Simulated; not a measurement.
**HgPd: how the free axis answers a strain**

HgPd, P4/mmm, a = 3.070 Å, c = 3.817 Å. The structure is a COD entry; whether it is the stable form wasn't checked. The program: PBE, PAW, 420 eV, Γ-centred 14×14×12 mesh on 2 atoms, Gaussian smearing 0.10 eV; no spin polarisation. Series: uniaxial strain along a, with b, c and atoms relaxed; x is the strain in per cent. y is the change of c in per cent of 3.817 Å.

```
x (%) y (%)
 -4.5      ?
 -3.0   1.79
 -1.5   0.93
  0.0   0.00
  1.5  -1.08
  3.0  -2.80
  4.5  -4.16
```

**Question.** Fit y = c1 x + c2 x² to the other rows, say what c1 measures, and predict the missing y.

**Answer.** Least squares on the rows shown. y = −0.7317 x − 0.04636 x². So −c1 = 0.732 is Poisson's ratio for this pair of axes, over the isotropic limit of 0.5, which a direction in an anisotropic crystal may pass. Along b the same runs (not shown) give 0.05. At x = -4.5 the fit asked for gives 2.35 %. The run gave 2.61 %, so the fit is 0.26 % too low, 3.8 % of the span of the series, against an rms of 0.11 % on the fitted rows. The row lies outside the fitted range. With a term in x³ added, a fit to the same known rows predicts 2.21 %, further off still.

Spin–orbit coupling is left out, which can shift energies with elements as heavy as these.

Wall time of the runs with 2 atoms in the input, where recorded: PBE single point, 10 s; PBE cell relaxation (6 runs), 80 to 88 s each. They ran on one thread (processor not recorded). This isn't a like-for-like benchmark. The program was a development build.
